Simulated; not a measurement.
# Electric field gradients in Cs2HgI2Cl2

The cell is a measured structure from the Crystallography Open Database (COD) whose atoms were relaxed with PBE, the cell held.

Space group P2_1 (No. 4); a = 8.0095, b = 7.7557, c = 9.8426 Å, β = 108.16°.

```csv
site,Wyckoff,site symmetry,x,y,z
Cs1,2a,1,0.1980,0.1134,0.0524
Cs3,2a,1,0.1951,0.1136,0.5468
Hg,2a,1,0.7453,0.1136,0.1863
I7,2a,1,0.6050,0.1131,0.8935
I9,2a,1,0.6106,0.1131,0.4112
Cl11,2a,1,0.9848,0.8674,0.2460
Cl13,2a,1,0.9844,0.3596,0.2460
```

One atom of each set is listed.

Computed with an electronic-structure code: DFT, PBE, plane waves and PAW, scalar-relativistic, 420 eV cutoff, Γ-centred 4×4×3 k-points, Fermi–Dirac smearing 0.02 eV.

Conventions: |V_zz| ≥ |V_yy| ≥ |V_xx|, η = (V_xx − V_yy)/V_zz, C_Q = eQV_zz/h.

¹³³Cs: I = 7/2, Q = -3.430 mb; ²⁰¹Hg: I = 3/2, Q = 387.0 mb; ¹²⁷I: I = 5/2, Q = -688.2 mb; ³⁵Cl: I = 3/2, Q = -81.12 mb. Nuclear quadrupole moments: year-2017 set (Pyykkö).

Problem. Which values are expected at the nuclei?

Solution. 

```csv
site,atoms,first shell,V_zz (10²¹ V/m²),η,C_Q (MHz)
Cs1,2,"4 Cl at 3.46–3.50 Å, 5 I at 4.01–4.51 Å; also 4 Hg at 4.17–4.63 Å, 4 Cs at 4.87–4.97 Å",-3.38,0.88,0.280
Cs3,2,"4 Cl at 3.45–3.48 Å, 5 I at 3.93–4.45 Å; also 3 Hg at 4.20–4.62 Å, 4 Cs at 4.87–4.97 Å",4.09,0.65,-0.339
Hg,2,"2 Cl at 2.64 Å, 2 I at 2.75 Å",-13.51,0.68,-126
I7,2,1 Hg at 2.75 Å,58.9,0.02,-981
I9,2,1 Hg at 2.75 Å,59.3,0.01,-987
Cl11,2,1 Hg at 2.64 Å,9.81,0.03,-19.2
Cl13,2,1 Hg at 2.64 Å,9.86,0.03,-19.3
```

At I7, I9, Cl11 and Cl13 V_zz points along its bond to Hg (within 3°) in each case.

Spin–orbit coupling is left out, which by the program's warning shifts gradients at and beside heavy atoms such as Hg by some per cent, and by up to a factor of two.

Cost: the run behind this (14 atoms in its input) needed 6.2 min (wall time) on one thread of Intel Xeon Platinum 8259CL (Skylake/Cascade Lake), with a peak memory of 1.5 GiB. Command: `dft run input.yaml --threads 1 --pin off --max-ram 3072MiB --backend cpu --events-out ev --progress --plain --runs-dir out`. The host was shared with other jobs. The program was a development build.
